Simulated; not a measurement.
COS on a (100) slab of Ir (Fm-3m (No. 225)), 4 planes, outer planes Ir (top) and Ir (bottom), 1 a cell of 29.5 Å², relaxed and still whole (its atoms last):

```
CELL_PARAMETERS angstrom
5.43132 0.00000 0.00000
0.00000 5.43132 0.00000
0.00000 0.00000 26.60968
ATOMIC_POSITIONS crystal
Ir 0.25000 0.25000 0.30064
Ir 0.25000 0.75000 0.30064
Ir 0.75000 0.25000 0.30064
Ir 0.75000 0.75000 0.30064
Ir 0.50000 0.50000 0.37281
Ir 0.50000 0.00000 0.37281
Ir 0.00000 0.50000 0.37281
Ir 0.00000 0.00000 0.37281
Ir 0.75000 0.75000 0.44467
Ir 0.75000 0.25000 0.44476
Ir 0.25000 0.75000 0.44476
Ir 0.25000 0.25000 0.44584
Ir 0.00565 0.00565 0.51638
Ir 0.00565 0.49435 0.51638
Ir 0.49435 0.00565 0.51638
Ir 0.49435 0.49435 0.51638
O 0.75000 0.75000 0.67174
C 0.75000 0.75000 0.62767
S 0.75000 0.75000 0.56631
```

All numbers below come from DFT PBE+D3(BJ), scalar-relativistic, plane waves, PAW. Plane waves to 420 eV, a k mesh through Γ of 4×4×1 on the computed 19-atom cell and Gaussian smearing (0.10 eV); no spin polarisation. A dipole correction removes the field between periodic images along c.

It binds with 0.85 eV a molecule against the clean slab and the free molecule (no zero-point or thermal terms); its shortest contact is S–Ir 2.37 Å. Take first-order desorption with no barrier to adsorption, no reaction on the face and an assumed prefactor of 10^13 s⁻¹.

Problem. How long does a molecule stay at 573 K?

Solution. τ = ν⁻¹·exp(E/k_BT) with k_BT = 0.0494 eV: E/k_BT = 17.2, so τ ≈ 3×10^-6 s. At about one hit a site a second (10⁻⁶ mbar) the coverage is near τ × 1 s⁻¹, so a layer needs roughly 3×10^-1 mbar.

Problem. Where does its peak lie in a desorption experiment heated at 5 K/s?

Solution. The peak obeys E/(k_B·T_p²) = (ν/β)·exp(−E/k_BT_p). Solving gives T_p ≈ 322 K (E/k_BT_p = 30.7). An error of 0.1 eV in E moves it by about 38 K, and larger molecules have larger prefactors, which lowers it.

Problem. Another start (random tilt) ends as CO + S with E_ads = -4.69 eV (negative is bound). What does this add?

Solution. The reacted state lies 3.84 eV below the whole molecule, and a relaxation reached it with no barrier from that start. The whole molecule may then be a precursor, and τ and T_p above hold only if it doesn't react first.

Spin polarisation was left out, and a magnetic state may lie lower.

Wall times, where recorded: PBE+D3(BJ) cell relaxation, 1.9 s; PBE+D3(BJ) single point (3 runs, 3 to 19 atoms), 6.9 to 75 s each; PBE+D3(BJ) relaxation (4 runs, 3 to 19 atoms), 15 s to 38 min each. They ran on 4 threads of various Arm Neoverse and Intel Xeon processors. Launch command of the longest: `dft run input.yaml --threads 4 --pin off --max-ram 10240MiB --backend cpu --events-out ev --progress --plain --runs-dir out`. Each time covers all that its run computed. The hosts were shared, and the program was a development build.
